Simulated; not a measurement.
# CuCl: response to strain, part 2 of 2

Aim: deform CuCl (zz strain of -1 %) and compute stress, forces and field gradients with LAPW, PAW and all-electron datasets made for the crystal.

DFT PBE; a database cell (COD). «Crystal datasets» are all-electron PAW datasets made for this crystal. Earlier steps stand in the parts before.

### Step 5. All-electron PAW on datasets made for the crystal

Contents of input.yaml:

```yaml
crystal:
  lattice:
    - [3.9100002906, 0.0, 0.0]
    - [-1.9550001453, 3.3861595805, 0.0]
    - [0.0, 0.0, 6.3558]
  atoms:
    - { symbol: Cu, position: [0.3333333333, 0.6666666667, 0.0] }
    - { symbol: Cu, position: [0.6666666667, 0.3333333333, 0.5] }
    - { symbol: Cl, position: [0.3333333333, 0.6666666667, 0.385] }
    - { symbol: Cl, position: [0.6666666667, 0.3333333333, 0.885] }
kpoints:
  mp_grid: { grid: [12, 12, 7] }
scf:
  occupations: { method: fermi_dirac, width: 0.03 }
hamiltonian:
  xc: pbe
  pseudopotentials: { kind: all_electron, datasets: crystal }
output:
  forces: true
  stress: true
  eigenvalues: true
  efg: { contact_densities: true }
```

On the command line:

```
$ dft run input.yaml --threads 1 --pin off --max-ram 6144MiB --backend cpu --events-out ev --progress --plain --runs-dir out
```

Output:

```text
hamiltonian.pseudopotentials.datasets: crystal makes datasets for this crystal and solves the spheres of its atoms anew in each pass: cutoff 280.0 eV, the density's 1120.0 eV; for an error of 0.50 meV an atom under PBE, 2.0 meV for the cell; an energy difference from a run of another recipe may be off by several times the error for the cell, under r2SCAN by more, where some 0.1 meV an atom stays at smaller errors; Cl in spheres of 1.101 Å, 7 of its electrons in bands; Cu in spheres of 1.265 Å, 11 of its electrons in bands, 8 on its site; only band paths and densities of states list, in semicore columns, the levels of the semicore shells that are solved separately: 3s of Cu, 3p of Cu
Engine: dft
Pseudopotentials: kind: all_electron
Pseudopotential: Cu, paw, valence charge 19, recommended cutoff 280 eV (normal), Koelling and Harmon's equation, gaussian nucleus
Pseudopotential: Cl, paw, valence charge 7, recommended cutoff 280 eV (normal), Koelling and Harmon's equation, gaussian nucleus
Functional definition: PBE
  parameter kappa = 0.804
  parameter beta = 0.06672455060314922
  exchange = pbe_x(kappa = kappa, mu = beta*pi^2/3)
  correlation = pbe_c(beta = beta)
Crystal: 4 atoms, lattice volume = 84.150 Å³
Basis set: ecut = 280 eV, 917 PW (Γ), exchange–correlation on 48×48×72 points (8 copies of the dense FFT grid, shifted against one another)
Bands: 22, of which v1, the nominal top of the filled ones, is band 18 counted from 1 (17 counted from 0)
Symmetry: 12 space group operations
Space group: P63mc (ITA 186), of the structure as read, at distance tolerance 4.4e-5 Å
k-points: 76 of 1008 (time reversal used)
Non-local potential: Cu, projectors of the file, l = 0: 1, l = 1: 1, l = 2: 2
Non-local potential: Cl, projectors of the file, l = 0: 1, l = 1: 1, l = 2: 2
PAW form: soft (Blöchl's): semilocal exchange-correlation on the pseudo side does not see the compensation charge
PAW one-centre angular grid: Cu, 590 points (default); XC on its mesh's 1897 points in the sphere
PAW one-centre angular grid: Cl, 110 points (default); XC on its mesh's 1907 points in the sphere
Initial density: superposition of atomic densities (neutral atoms: chi_scale 0, normalization atom)
Initial wavefunctions: pseudopotential atomic-orbital guess
Functional: x = pbe(κ = 0.804, μ = 0.2195149727645171), c = pbe(β = 0.06672455060314922)
iter 1 solved again at ethr=4.25e-3 eV; its pass at ethr=1.00e-1 eV (dr2=1.53e0 eV) is discarded
SCF iter   1: F=—  HF=-115186.460640 eV  |F-HF|=—  |Δ(HF+E_count)|=         —  Δρ=3.57e-2  dr2=1.45e0  ethr=4.25e-3  ⟨swp⟩=3.6  Hψ=8844  notcnv=0
preconditioner: auto → Kerker (q_TF=auto, 2.368 Å⁻¹)  [metal: Δε(μ)=0.065 eV  Ē_g=8.207 eV  σ=0.030 eV  W_gap=0.46  n_scr=22 (ndim 8)  ℏωp=24.3 eV  f_vac=0.036  D(μ)=0.15/eV (n_scr^D=0)]
SCF iter   2: F=—  HF=-115186.269320 eV  |F-HF|=—  |Δ(HF+E_count)|=   1.91e-1  Δρ=1.50e-2  dr2=1.67e-1  ethr=4.02e-3  ⟨swp⟩=3.1  Hψ=4365  notcnv=1  defer=1
preconditioner: auto → Resta (q_TF=auto, 2.368 Å⁻¹)  ε∞=9.0  [insulator: Δε(μ)=0.598 eV  Ē_g=8.593 eV  σ=0.030 eV  W_gap=1.00  n_scr=22 (ndim 8)  ℏωp=24.3 eV  f_vac=0.044  D(μ)=0.00/eV (n_scr^D=0)  ε∞_Penn≈9.0]
SCF iter   3: F=—  HF=-115186.168321 eV  |F-HF|=—  |Δ(HF+E_count)|=   1.01e-1  Δρ=1.51e-2  dr2=2.28e-1  ethr=4.64e-4  ⟨swp⟩=4.2  Hψ=4801  notcnv=0  defer=2
iter 4 solved again at ethr=2.65e-5 eV; its pass at ethr=4.64e-4 eV (dr2=9.53e-3 eV) is discarded
SCF iter   4: F=—  HF=-115186.113236 eV  |F-HF|=—  |Δ(HF+E_count)|=   5.51e-2  Δρ=4.08e-3  dr2=9.61e-3  ethr=2.65e-5  ⟨swp⟩=2.1  Hψ=8158  notcnv=0  defer=5
SCF iter   5: F=—  HF=-115186.122532 eV  |F-HF|=—  |Δ(HF+E_count)|=   9.30e-3  Δρ=2.52e-3  dr2=5.09e-3  ethr=2.65e-5  ⟨swp⟩=3.1  Hψ=3625  notcnv=0  defer=5
SCF iter   6: F=—  HF=-115186.125195 eV  |F-HF|=—  |Δ(HF+E_count)|=   2.66e-3  Δρ=3.33e-4  dr2=1.84e-4  ethr=1.41e-5  ⟨swp⟩=3.0  Hψ=4116  notcnv=0  defer=2
SCF iter   7: F=—  HF=-115186.125406 eV  |F-HF|=—  |Δ(HF+E_count)|=   2.11e-4  Δρ=3.56e-4  dr2=8.90e-5  ethr=5.12e-7  ⟨swp⟩=4.0  Hψ=4695  notcnv=0  defer=1
SCF iter   8: F=—  HF=-115186.125472 eV  |F-HF|=—  |Δ(HF+E_count)|=   6.61e-5  Δρ=4.34e-5  dr2=2.37e-6  ethr=2.47e-7  ⟨swp⟩=3.0  Hψ=4068  notcnv=0
SCF iter   9: F=—  HF=-115186.125489 eV  |F-HF|=—  |Δ(HF+E_count)|=   1.67e-5  Δρ=2.07e-5  dr2=5.21e-7  ethr=6.59e-9  ⟨swp⟩=3.2  Hψ=4217  notcnv=0  defer=1
SCF iter  10: F=-115186.125489 eV  HF=-115186.125489 eV  |F-HF|=2.78e-8  |Δ(HF+E_count)|=   4.89e-7  Δρ=7.06e-6  dr2=4.39e-8  ethr=1.45e-9  ⟨swp⟩=3.0  Hψ=4026  notcnv=0
SCF 1 converged in 10 iterations: F = -115186.125491 eV  dr2 = 4.39e-8
  Residual-converged pass: ⟨swp⟩=4.0  Hψ=5209  notcnv=0  max |occ|·‖R‖ = 6.0e-6 eV (tolerance 6.7e-6 eV)  dr2=4.13e-8  dr2_onsite=4.10e-8  max |Δocc| = 8.7e-12
SCF converged after 10 iterations
Free energy (F): -115186.125491 eV
Harris-Foulkes:  -115186.125491 eV  (|F-HF|=2.78e-8)
Internal energy: -115186.125489 eV  (E = F + TS)
E sigma→0 (E₀):  -115186.125490 eV
Entropy (-TS):   -0.000002 eV (-0.000 meV/atom)
Past the cutoff: the bands carry plane waves up to 1.75 times it, of which those up to 1.5 times it add -0.000322 eV an atom, each by itself; the spheres take 0.000363 eV an atom off the energy for waves past 1.75 times it
By the cutoff:   a pressure is off by up to 0.008 GPa (1.2 times the spheres' own share and the shells' term, over an atom's volume, and 0.004 GPa: a bound that held against runs at twice the plane waves)
Past the cutoffs: a stress includes 0.0027 GPa for waves and charges beyond them, in addition to the slope of what the spheres take
In the spheres:  the bands' charges fall short by 1.0e-7 e at most (sound up to 1e-3), those of shells solved beside the bands by 5.0e-8 e (sound up to 5e-4)
Fermi energy:    7.211711 eV
--- Per-component energies (eV) ---
  The terms above E_closure are by the made datasets' own strengths, without shells solved beside the bands.
--- Forces (eV/Å), atoms counted from 1 ---
  atom   1  Cu     0.00000000     0.00000000     0.04562845
  atom   2  Cu     0.00000000    -0.00000000     0.04562845
  atom   3  Cl     0.00000000     0.00000000    -0.04560732
  atom   4  Cl     0.00000000    -0.00000000    -0.04560732
  max |Σ_I F_I| component: 4.22e-5 eV/Å
--- Stress (GPa, compression-positive) ---
       -2.088091      -0.000000      -0.000000
       -0.000000      -2.088091       0.000000
        0.000000      -0.000000      -2.103756
  P = ⅓ Tr σ = -2.0933 GPa (-20.933 kbar)
  It holds what live shells' own plane waves past their cutoff add
--- PAW observables at the nuclei: V_zz in 10²¹ V/m², potentials from the cell's mean, atoms counted from 1 ---
  atom   1  Cu V_zz =    +0.738046   η = 0.0000   by run symmetry: allowed
            electrostatic potential = -3753.488144 V   contact ρ = 147605.388569 e/Å³
  atom   2  Cu V_zz =    +0.738046   η = 0.0000   by run symmetry: allowed
            electrostatic potential = -3753.488144 V   contact ρ = 147605.388569 e/Å³
  atom   3  Cl V_zz =    -1.055145   η = 0.0000   by run symmetry: allowed
            electrostatic potential = -1773.896913 V   contact ρ = 24119.805113 e/Å³
  atom   4  Cl V_zz =    -1.055145   η = 0.0000   by run symmetry: allowed
            electrostatic potential = -1773.896913 V   contact ρ = 24119.805113 e/Å³
--- Band table (eV; the first three rows and the last of 76) ---
  k-point 0: bands = ["-9.8339", "-9.4494", "0.7039", "2.1236", "2.1236", "2.1843", "2.1843", "2.3716", "5.5264", "5.5264", "5.7104", "5.7104", "5.7748", "6.5135", "6.5135", "6.7435", "6.9502", "6.9502", "7.4080", "9.4531"]
  k-point 1: bands = ["-9.8159", "-9.4696", "0.7681", "2.1260", "2.1260", "2.1807", "2.1807", "2.2577", "5.5379", "5.5379", "5.7047", "5.7047", "5.8194", "6.5317", "6.5317", "6.6347", "6.9260", "6.9260", "7.6603", "9.4449"]
  k-point 2: bands = ["-9.7651", "-9.5256", "0.9545", "1.9667", "2.1331", "2.1331", "2.1708", "2.1708", "5.5693", "5.5693", "5.6861", "5.6861", "5.9408", "6.4626", "6.5851", "6.5851", "6.8594", "6.8594", "8.1885", "9.3878"]
  k-point 75: bands = ["-9.3550", "-9.3550", "0.8880", "0.8880", "1.4683", "1.5654", "2.3155", "2.3155", "5.4368", "5.4711", "5.6889", "5.6889", "5.8794", "5.8989", "5.8989", "5.9111", "6.2088", "6.2088", "11.1971", "11.1971"]
```

Wall time 24 s (1 thread of Intel Xeon 6975P-C (Granite Rapids), shared host); peak memory 0.95 GiB.

Result: pressure -2.09 GPa; gap on the k mesh 0.46 eV; largest force 0.046 eV/Å; Vzz Cu1 0.74 (η = 0.00), Cl3 -1.06 (η = 0.00) (10²¹ V/m²).

### Step 6. Side by side

Stress (GPa, compression positive):

| method | xx | yy | zz | yz | xz | xy |
| --- | --- | --- | --- | --- | --- | --- |
| LAPW | -2.09 | -2.09 | -2.10 | 0.00 | 0.00 | 0.00 |
| PAW | -2.12 | -2.12 | -2.13 | 0.00 | 0.00 | 0.00 |
| crystal datasets | -2.09 | -2.09 | -2.10 | 0.00 | 0.00 | 0.00 |

Forces (eV/Å):

| atom | LAPW x | LAPW y | LAPW z | PAW x | PAW y | PAW z | crystal datasets x | crystal datasets y | crystal datasets z |
| --- | --- | --- | --- | --- | --- | --- | --- | --- | --- |
| Cu1 | 0.000 | 0.000 | 0.046 | 0.000 | 0.000 | 0.045 | 0.000 | 0.000 | 0.046 |
| Cu2 | 0.000 | 0.000 | 0.046 | 0.000 | 0.000 | 0.045 | 0.000 | 0.000 | 0.046 |
| Cl3 | 0.000 | 0.000 | -0.046 | 0.000 | 0.000 | -0.045 | 0.000 | 0.000 | -0.046 |
| Cl4 | 0.000 | 0.000 | -0.046 | 0.000 | 0.000 | -0.045 | 0.000 | 0.000 | -0.046 |

| method | pressure (GPa) | gap on the k mesh (eV) | largest force (eV/Å) | Vzz Cu1 (10²¹ V/m²) | Vzz Cl3 (10²¹ V/m²) | SCF cycles, all passes |
| --- | --- | --- | --- | --- | --- | --- |
| LAPW | -2.09 | 0.46 | 0.046 | – | – | 10 |
| PAW | -2.12 | 0.46 | 0.045 | 0.75 | -1.06 | 7 |
| crystal datasets | -2.09 | 0.46 | 0.046 | 0.74 | -1.06 | 10 |

### Step 7. Results

The summary covers parts 1 to 2.

| quantity | value |
| --- | --- |
| pressure | LAPW -2.09, PAW -2.12, crystal datasets -2.09 GPa |
| largest shear or deviatoric stress (LAPW) | 0.01 GPa |

What this shows: The largest part of the stress beyond the pressure is 0.01 GPa in size, in the zz component; the atoms are carried along and not relaxed. No run of the undeformed cell stands beside it, so the pressure holds what the given cell had before the change. PAW: stress within 0.03 GPa of LAPW, forces within 1 meV/Å. Crystal datasets: stress within 0.01 GPa of LAPW, forces within 1 meV/Å.
